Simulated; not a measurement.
Method: DFT PBE, scalar-relativistic, plane waves, PAW. Settings: cutoff 420 eV, Γ-centred meshes spaced at most about 0.3 Å⁻¹, and about 0.25 Å⁻¹ or finer for metals (2π included), Gaussian smearing. No spin polarisation.

These are static total energies at zero pressure.

**Question.** Which of these relaxed structures of Hf₃Te₂ is the lowest in energy?
A. Space group Pmmm (No. 47), orthorhombic, a = 3.540 Å, b = 5.653 Å, c = 6.538 Å. Around Hf on a site of symmetry m2m lie 1 Hf at 2.74 Å, 4 Te at 2.89 Å, 1 Hf at 2.91 Å, 2 Hf at 3.54 Å and 4 Hf at 3.96 Å; around Hf on a site of symmetry mmm lie 4 Te at 3.21 Å, 2 Hf at 3.54 Å and 8 Hf at 3.96 Å; Te is surrounded by 4 Hf at 2.89 Å, 1 Te at 3.02 Å, 2 Hf at 3.21 Å and 3 Te at 3.52–3.54 Å.
B. Space group R-3c (No. 167), trigonal, a = 7.293 Å, c = 16.326 Å. Hf has 4 Te at 2.86–2.94 Å and 2 Hf at 3.01 Å; Te has 6 Hf at 2.86–2.94 Å and 1 Te at 3.41 Å.

**Answer.** B. The other, A, lies 238 meV/atom higher. Counting Te atoms around Hf (those within 1.25 times the shortest such distance or 1.15 times the sum of covalent radii): B has Hf 4; A has Hf 4. A holds Te–Te pairs (shortest 3.02 Å); in B the shortest Te–Te distance is 3.41 Å. Both come from invented guesses. The lowest form computed isn't among them: it has space group I4/mmm (No. 139), 26.1 Å³/atom, is reached from a Materials Project cell and lies 0.50 eV/atom below the best shown.

These runs have no spin–orbit coupling, which can matter for Hf and Te. Cells relaxed within their symmetry can be saddle points. Some structure types and database cells were kept out of the candidates from the start, so a known form may be missing.
